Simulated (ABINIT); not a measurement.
LuC2:

```
Lu C
1.0
    -1.77805    2.33675    2.43151
     1.77805   -2.33675    2.43151
     1.77805    2.33675   -2.43151
Lu C
1 2
Cartesian
  0.0000 0.0000 0.0000
  1.7780 1.6815 0.0000
  0.0000 0.6553 2.4315
```

The cell comes from a database or a generator and needn't be the stable form of this composition.

```yaml
Program: ABINIT 10.8.3 (patched build)
Task: single point
Functional: PBE
Potentials_or_basis: JTH PAW PBE v2.0
Cutoff: 626 eV
k_mesh: 9 × 9 × 9
Occupations: fermi-dirac, width 0.05 eV
Spin: no spin polarisation
```

On this cell: pressure 1.2 GPa; largest force 0.179 eV/Å; band gap on the k mesh none (metal or under the smearing width).

The same run follows on a disturbed copy (atoms moved at random, drawn with an rms of 0.05 Å):

```xyz
3
Lattice="-1.7780 2.3368 2.4315 1.7780 -2.3368 2.4315 1.7780 2.3368 -2.4315" Properties=species:S:1:pos:R:3 pbc="T T T"
Lu    0.0139    0.0713   -0.0143
C     1.7857    1.6780   -0.0410
C     0.0645    0.6394    2.4630
```

**Question.** What does the disturbed cell give?

**Answer.** The energy (extrapolated to zero smearing) moves by +16.9 meV/atom; pressure 2.4 GPa; largest force 0.846 eV/Å; band gap on the k mesh none (metal or under the smearing width).

Forces in eV/Å, atoms in the order of the input:
```
Lu   0.067 -0.665  0.140
C    0.106 -0.014  0.333
C   -0.173  0.680 -0.474
```

Stress tensor (GPa, compression positive):
```
 1.73  1.00  0.00
 1.00  2.38 -0.69
 0.00 -0.69  3.09
```

Caveats: the atomic spheres overlap.

Of two timed runs behind this (PBE single point; inputs of 3 atoms), the shorter took 7.1 min of wall time and the longer 20 min, on one thread of Arm Neoverse V2. Launch command: `abinit run.abi > log 2>&1`. The hosts were shared with other jobs, which can slow a run.
